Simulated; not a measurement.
Gradients around a point defect in BP with Ge replacing B

Defect: Ge replacing B, cell charge +1, 54 atoms; a supercell of BP (zinc blende type, F-43m) built from an entry of the Crystallography Open Database (COD), with the ions relaxed around the defect (PBE).

Space group F-43m (No. 216); a = 13.6140 Å.

```csv
site,Wyckoff,site symmetry,x,y,z
Ge,4a,-43m,0.0000,0.0000,0.0000
B2,48h,..m,0.1687,0.0006,0.1687
B5,16e,.3m,0.3336,0.8336,0.1664
B9,16e,.3m,0.6668,0.6668,0.3332
B15,24f,2.mm,0.5000,0.6663,0.5000
P28,16e,.3m,0.0932,0.9068,0.0932
P29,24g,2.mm,0.2500,0.9168,0.2500
P33,48h,..m,0.5831,0.7494,0.4169
P41,16e,.3m,0.4168,0.5832,0.4168
P54,4c,-43m,0.7500,0.2500,0.7500
```

One atom of each set is listed; the run and its k-mesh use a cell of 54 atoms with edges of 9.63, 9.63, 9.63 Å.

Computed with an electronic-structure code: DFT, PBE, plane waves and PAW, scalar-relativistic, 420 eV cutoff, Γ-centred 3×3×3 k-points, Fermi–Dirac smearing 0.01 eV, cell charge +1.

C_Q = eQV_zz/h, which is 24.18 MHz for Q = 1 b and V_zz = 10²¹ V/m²; η = (V_xx − V_yy)/V_zz.

Moments used: Q(73Ge) = -196.0 mb; Q(11B) = 40.59 mb. A dash for C_Q marks nuclei without such a moment.

(1) List the sites by distance from the defect with their parameters.

Answers

(1) The run is not spin-polarised.

| site | atoms alike | distance (Å) | V_zz (10²¹ V/m²) | η | C_Q (MHz) |
| --- | --- | --- | --- | --- | --- |
| Ge | 1 | 0.00 | 0.00 | – | 0 |
| P28 | 4 | 2.20 | 3.02 | 0.00 | – |
| B2 | 12 | 3.25 | 0.18 | 0.79 | 0.180 |
| P33 | 12 | 3.77 | -0.53 | 0.89 | – |
| B15 | 6 | 4.54 | -0.035 | 0.53 | -0.035 |
| P29 | 6 | 4.94 | 0.34 | 0.46 | – |
| B5 | 4 | 5.56 | -0.067 | 0.00 | -0.066 |
| P41 | 4 | 5.90 | 0.063 | 0.00 | – |

The nearest sites are listed, then the nearest (where missing) and the farthest of each element: 8 of 10 sites, with |V_zz| up to 0.040 on the others.

In the pure host every site is cubic and has no gradient, so all of these come from the defect and its images; values under about 0.05 can also be noise of the relaxation.

The impurity has 4 P at 2.20 Å; also 12 B at 3.25 Å.

The defect repeats with the cell of 54 atoms, so it feels its images. P29, B5 and P41 lie about as near to a second image as to the first, so V_zz and η there (zeros too) aren't those beside a lone defect. The relaxation keeps the site symmetry -43m of the start, so the impurity can't leave its site; a start off the site could end lower. A uniform background compensates the cell's charge. The cell keeps the host's lattice, and with the defect in it the PBE pressure is 6 GPa (in a charged cell this depends on the convention for the mean potential). Where η is near 1 the sign of V_zz means little.

Timing: the run behind this (54 atoms in its input) took 4.3 min on one thread of Arm Neoverse V1, with a peak memory of 1.2 GiB. The command was `dft run input.yaml --threads 1 --pin off --max-ram 3072MiB --backend cpu --events-out ev --progress --plain --runs-dir out`. The machine was shared, so the time is rough. The program was a development build.
